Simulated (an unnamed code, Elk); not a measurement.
## AgCl: levels with and without spin–orbit coupling

```xyz
2
Lattice="3.4340 0.0000 0.0000 0.0000 3.4340 0.0000 0.0000 0.0000 3.4340" Properties=species:S:1:pos:R:3 pbc="T T T"
Ag    0.0000    0.0000    0.0000
Cl    1.7170    1.7170    1.7170
```

Atom numbers follow the list: Ag1, Cl2.

Conventional cell: a = 3.434 Å, b = 3.434 Å, c = 3.434 Å, α = 90.00°, β = 90.00°, γ = 90.00°. Around Ag (atom 1) lie 8 Cl at 2.97 Å. Around Cl (atom 2) lie 8 Ag at 2.97 Å.

Structure from Materials Project entry mp-726265 (possibly hypothetical), not relaxed further.

Levels of theory: DFT, PBE, all-electron APW+lo, Dirac cores, scalar-relativistic bands (Elk 11.2.3 with local patches); DFT, PBE, all-electron APW+lo, Dirac cores, scalar-relativistic bands with second-variational spin-orbit coupling (Elk 11.2.3 with local patches).

The runs use a Γ-centred 7×7×7 k mesh, Fermi–Dirac smearing of 0.0272 eV, R·Kmax = 8 on the mean sphere radius, lmax = 10, no spin polarisation; local orbitals for empty d or f shells were added to the species files; the unnamed code's LAPW agrees with Elk's plain run of this crystal within 0.15 eV in the gap (where the two part, Elk's levels and gaps are left out).

Levels between -6 and 4 eV, each run counted from its own valence-band top. Scalar levels are listed once for both spins; with the coupling every spinor state is counted. Levels near the edges of the range can cross them.

(1) At Γ (0.000, 0.000, 0.000) the scalar-relativistic levels are -2.71 (×2), -1.77 (×3), -1.50 (×3), 0.56. What are they with spin–orbit coupling?

(2) At X (0.000, 0.500, 0.000) the scalar-relativistic levels are -5.00, -2.84 (×2), -2.57, -1.72, -1.41, 0.00 (×2). What are they with spin–orbit coupling?

(3) At M (0.500, 0.500, 0.000) the scalar-relativistic levels are -3.56 (×2), -2.48, -2.08, -2.06 (×2), -1.48, -0.88, 2.80. What are they with spin–orbit coupling?

(4) Without the coupling the gap is 0.56 eV, indirect from X (0, 0.5, 0) to Γ. And with it?

Results:

(1) -2.89 (×4), -1.91 (×4), -1.69 (×2), -1.64 (×2), -1.54 (×4), 0.48 (×2).

(2) -5.09 (×2), -3.05 (×2), -2.95 (×2), -2.63 (×2), -1.76 (×2), -1.50 (×2), -0.15 (×2), 0.00 (×2).

(3) -3.66 (×2), -3.64 (×2), -2.72 (×2), -2.38 (×2), -2.12 (×2), -1.94 (×2), -1.48 (×2), -0.97 (×2), 2.71 (×2).

(4) 0.48 eV, indirect from X (0, 0.5, 0) to Γ.

Wall times with 2 atoms in the input: unnamed code, 10 s on one thread of Intel Xeon Platinum 8375C (Ice Lake). The hosts were shared, and the unnamed code was a development build.
